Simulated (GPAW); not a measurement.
Runs of GPAW 26.7.0 on TaN. Symmetry: P6_3/mmc, No. 194, hexagonal system. Conventional cell: a = 2.922 Å, b = 2.922 Å, c = 5.917 Å, α = 90.00°, β = 90.00°, γ = 120.00°. Ta (site symmetry -3m) has 6 N at 2.24 Å as nearest neighbours. Around N (site symmetry -6m2) lie 6 Ta at 2.24 Å. The cell comes from a database or a generator and needn't be the stable form of this composition.

```tsv
task	level	potentials or basis	U	cell	optimizer	fmax	max steps	convergence	gap on the mesh (eV)	pressure (GPa)
single point	PBEsol+U	PAW data sets generated in the run's folder for this functional, pw	Ta d U = 6 eV	as given	-	-	-	-	none	6.4
single point	PBEsol+U	PAW data sets generated in the run's folder for this functional, pw	Ta d U = 8 eV	as given	-	-	-	-	none	(a)
single point	PBEsol+U	PAW data sets generated in the run's folder for this functional, pw	Ta d U = 4 eV	as given	-	-	-	-	none	0.1
single point	PBEsol+U	PAW data sets generated in the run's folder for this functional, pw	Ta d U = 2 eV	as given	-	-	-	-	none	-5.6
single point	PBEsol+U	PAW data sets generated in the run's folder for this functional, pw	Ta d U = 3 eV	as given	-	-	-	-	none	-2.9
single point	PBEsol	PAW data sets generated in the run's folder for this functional, pw	-	as given	-	-	-	-	none	-10.7
single point	PBEsol+U	PAW data sets generated in the run's folder for this functional, pw	Ta d U = 5 eV	as given	-	-	-	-	none	(b)
relaxation of cell and atoms	RPBE+D4	the program's PAW data sets (release 1.2.1) made for this functional, pw	-	relaxed	BFGS	0.02 eV/Å	60	density=1e-05 forces=0.0001	none	-0.1
```

Alike in all rows: no spin polarisation; k mesh 7 × 7 × 4; cutoff (eV) 800; smearing fermi-dirac 0.05 eV.

**Question.** Estimate the missing entries.

**Answer.** (a) 13.5; (b) 3.1.

Caveats: U without spin polarisation on a metal has little footing (some runs); the real-space grid changes only in steps as the cell moves (some runs); pairwise dispersion overbinds metals, which lowers pressure and volume (some runs).

A k mesh can miss the band edges, and the runs leave out spin-orbit coupling on Ta.

A gap of «none» marks a metal or a gap under the smearing width.

Wall time of the runs with 4 atoms in the input: PBEsol single point, 34 s; PBEsol+U single point (6 runs), 37 to 51 s each; RPBE+D4 cell relaxation, 4.4 min. They ran on one thread of Arm Neoverse V2. The times give a sense of scale, and aren't a controlled comparison. The hosts were shared, so the times are rough.
